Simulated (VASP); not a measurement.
A run of VASP 6.6.1 is set up as follows.

Contents of INCAR:

```
ALGO = Normal ; EDIFF = 1E-8
ENCUT = 520 ; GGA = PE
ISIF = 2 ; ISMEAR = -1
LASPH = True ; LCHARG = False
LEFG = True ; LREAL = False
LWAVE = False ; NBANDS = 16
NELM = 100 ; PREC = Accurate
SIGMA = 0.02
```

File KPOINTS:

```
k-points
0
Gamma
  9 9 9
```

POSCAR

```
AgO
1.0
    0.0722400000      2.4441200000      2.4441200000
    2.4441200000      0.0722400000      2.4441200000
    2.4441200000      2.4441200000      0.0722400000
Ag O
1 1
Direct
    0.0000000000      0.0000000000      0.0000000000
    0.7500000000      0.7500000000      0.7500000000
```

Potentials or basis: VASP PAW PBE potentials, release 64 (Ag, O).

The run is started by

```bash
$ cat potpaw_PBE.64/Ag/POTCAR potpaw_PBE.64/O/POTCAR > POTCAR
$ mpirun -np 1 vasp_std > vasp.out
```

Problem. Estimate the band gap on the k mesh.

Solution. None (metal or under the smearing width).

Problem. Estimate the largest force.

Solution. 0.412 eV/Å.

Problem. What does it give for the pressure?

Solution. 18.2 GPa.

Forces in eV/Å, atoms in the order of the input:
```
Ag  -0.238 -0.238 -0.238
O    0.238  0.238  0.238
```

Caveat: so large a pressure means that the cell lies far from this level's equilibrium, or that cutoff or potentials fall short; an odd number of electrons without spin polarisation forces a metal; a magnetic or distorted state may lie lower.

Run time: the VASP run behind this (2 atoms in its input) took 21 s of wall time on one MPI rank of Intel Xeon 6975P-C (Granite Rapids). The host was shared with other jobs, which can slow a run.
